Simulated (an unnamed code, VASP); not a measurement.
## Ni: VASP and the unnamed code over several settings

```xyz
1
Lattice="0.0000 1.7376 1.7376 1.7376 0.0000 1.7376 1.7376 1.7376 0.0000" Properties=species:S:1:pos:R:3 pbc="T T T"
Ni    0.0000    0.0000    0.0000
```

Single points on this cell with VASP 6.6.1 and the unnamed code. Each row is one pair of runs. Alike in all rows: spin: collinear, ferromagnetic start; k mesh: 13 × 13 × 13; the unnamed code's potentials, cutoff: unnamed-code PAW, 420 eV.

| level | smearing | VASP's potentials, cutoff | gap on the k mesh at the Fermi level (eV), VASP | gap on the k mesh at the Fermi level (eV), the unnamed code | pressure (GPa), VASP | pressure (GPa), the unnamed code | net moment per atom (μB), VASP | net moment per atom (μB), the unnamed code |
| --- | --- | --- | --- | --- | --- | --- | --- | --- |
| PBE | fermi-dirac, width 0.05 eV | VASP PAW PBE potentials, release 64 (Ni), 520 eV | none | none | 7.9 | 8.1 | 0.62 | 0.63 |
| RPBE | gaussian, width 0.02 eV | VASP PAW PBE potentials, release 64 (Ni_GW), 550 eV | none | none | 12.5 | 13.9 | 0.64 | 0.64 |
| RPBE | gaussian, width 0.05 eV | VASP PAW PBE potentials, release 64 (Ni), 520 eV | none | none | 13.9 | 13.8 | 0.62 | 0.64 |
| LDA | gaussian, width 0.02 eV | VASP PAW LDA potentials, release 54 (Ni), 520 eV | none | none | -10.3 | -10.4 | 0.61 | 0.62 |
| PBE | gaussian, width 0.022 eV | VASP PAW PBE potentials, release 64 (Ni), 520 eV | none | none | 7.5 | 8.0 | 0.62 | 0.64 |
| PBE | gaussian, width 0.016 eV | VASP PAW PBE potentials, release 64 (Ni), 520 eV | none | none | 7.7 | 8.0 | 0.62 | 0.64 |
| PBE | gaussian, width 0.011 eV | VASP PAW PBE potentials, release 64 (Ni), 520 eV | none | none | 7.8 | 8.0 | 0.62 | 0.64 |
| PBE | gaussian, width 0.012 eV | VASP PAW PBE potentials, release 64 (Ni), 520 eV | none | none | 7.8 | 8.0 | 0.62 | 0.64 |

Pressure (GPa): the two programs differ by at most 1.38; net moment per atom (μB): the two programs differ by at most 0.019.

A gap of «none» marks a metal or a gap that the smearing closes.

Caveats: the PAW data sets were made with another functional, which shifts forces and pressure a little (VASP); the PAW data sets come from PBE, with cores solved anew for the run's functional, which leaves a small shift of forces and pressure (unnamed code).

Wall times: LDA single point in the unnamed code, 1.7 s on 2 threads; RPBE single point in the unnamed code (2 runs), 1.8 s each on 2 threads; PBE single point in the unnamed code (5 runs), 1.8 to 2.7 s each on 1 to 2 threads. They ran on various AMD EPYC, Arm Neoverse and Intel Xeon processors. Each time covers all that its run computed. The hosts were shared, and the unnamed code was a development build.
